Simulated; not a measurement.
**HgF2: a single-point run**

Aim: a sound single-point run of HgF2. The structure is shown as the input types it.

Computed with an electronic-structure code (density functional or hybrid calculation with the settings of its input, plane waves (as first typed), unless a step's input says otherwise).

5 further runs of the same task are left out: 5 that didn't finish.

### 1 The structure to begin with

The structure is cubic, space group Fm-3m (No. 225). Conventional cell: a = 5.520 Å, b = 5.520 Å, c = 5.520 Å, α = 90.00°, β = 90.00°, γ = 90.00°. Around Hg (site symmetry m-3m) lie 8 F at 2.39 Å. F (site symmetry -43m) has 4 Hg at 2.39 Å as nearest neighbours.

As a file:

```cif
data_structure
_symmetry_space_group_name_H-M 'P 1'
_symmetry_Int_Tables_number 1
_cell_length_a 3.9034
_cell_length_b 3.9034
_cell_length_c 3.9034
_cell_angle_alpha 60.000
_cell_angle_beta 60.000
_cell_angle_gamma 60.000
_cell_volume 42.05
loop_
_atom_site_label
_atom_site_type_symbol
_atom_site_fract_x
_atom_site_fract_y
_atom_site_fract_z
_atom_site_occupancy
Hg1 Hg 0.00000 0.00000 0.00000 1
F1 F 0.25000 0.25000 0.25000 1
F2 F 0.75000 0.75000 0.75000 1
```

### 2 The calculation

The input, input.yaml:

```yaml
crystal:
  lattice:
    - [0.0, 2.7600953082, 2.7600953082]
    - [2.7600953082, 0.0, 2.7600953082]
    - [2.7600953082, 2.7600953082, 0.0]
  atoms:
    - { symbol: Hg, position: [0.0, 0.0, 0.0] }
    - { symbol: F, position: [0.25, 0.25, 0.25] }
    - { symbol: F, position: [0.75, 0.75, 0.75] }
kpoints:
  mp_grid: { grid: [6, 6, 6] }
hamiltonian:
  xc: pbe
scf:
  occupations: { method: methfessel_paxton, width: 1.5 }
  n_extra_bands: 4
output:
  forces: true
  stress: true
  eigenvalues: true
```

Started as:

```sh
$ dft run input.yaml --threads 4 --pin off --max-ram 3686MiB --backend cpu --events-out ev --progress --plain --runs-dir out
```

Q: Will this input give a usable result? If not, why, and what should change?

The run converged and reported no error. Convergence says nothing about whether the input makes sense.

The suspect setting: scf.occupations.method is methfessel_paxton; scf.occupations.width is 1.5. The width is far wider than usual, so occupations near the Fermi level are blurred and the entropy term grows.

Run again and compare: delete scf.occupations.width (the default then holds) and set scf.occupations.method to fixed.

Run times: of two timed runs behind this (inputs of 3 atoms), the shorter took 0.58 s of wall time and the longer 0.59 s, on 4 threads (processor not recorded). Among them: PBE single point, 0.59 s. The program was a development build.
